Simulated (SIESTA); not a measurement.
Crystal: TePtSe.

```
Pt Te Se
1.0
     3.90767    0.00000    0.00000
    -1.95383    3.38414    0.00000
     0.00000    0.00000    5.34241
Pt Te Se
1 1 1
Direct
  0.33333 0.66667 0.99249
  0.00000 0.00000 0.25261
  0.66667 0.33333 0.75490
```

The cell comes from a database or a generator and needn't be the stable form of this composition.

| Item | Value |
| --- | --- |
| Program | SIESTA 5.4.2 |
| Task | single point |
| Functional | PBEsol |
| Potentials or basis | PseudoDojo 0.4 standard (PBEsol files) |
| Basis | DZP (energy shift 0.003 Ry; two zetas on semicore shells) |
| Grid cutoff | 800 Ry |
| Energy shift | 0.003 Ry |
| k mesh | 8 × 8 × 5 |
| Occupations | fermi-dirac, width 0.05 eV |
| Spin | no spin polarisation |

On this cell: pressure 0.4 GPa; largest force 0.543 eV/Å; band gap on the k mesh none (metal or under the smearing width).

The same run follows on a disturbed copy (atoms moved at random, drawn with an rms of 0.05 Å):

```
Pt Te Se
1.0
     3.90767    0.00000    0.00000
    -1.95383    3.38414    0.00000
     0.00000    0.00000    5.34241
Pt Te Se
1 1 1
Direct
  0.32149 0.66288 0.99480
  0.00595 0.01340 0.25377
  0.66922 0.32918 0.75093
```

**Question.** What does the disturbed cell give?

**Answer.** The energy (extrapolated to zero smearing) moves by +8.8 meV/atom; pressure 0.0 GPa; largest force 0.947 eV/Å; band gap on the k mesh none (metal or under the smearing width).

Forces in eV/Å, atoms in the order of the input:
```
Pt   0.614  0.526 -0.494
Te  -0.272 -0.522  0.575
Se  -0.343 -0.003 -0.082
```

Stress tensor (GPa, compression positive):
```
-0.65 -0.13  0.09
-0.13  1.15 -1.56
 0.09 -1.56 -0.53
```

Caveats: short orbitals over semicore shells can move pressures by several GPa; the basis of atomic orbitals isn't converged, which shifts pressures, moduli and gaps.

Cost: two timed runs behind this (PBEsol single point; inputs of 3 atoms) needed 1.9 min of wall time each, on one thread of Intel Xeon Platinum 8259CL (Skylake/Cascade Lake). Launch command of the longer: `siesta TePtSe.fdf > TePtSe.out 2>&1`. The hosts were shared with other jobs, which can slow a run.
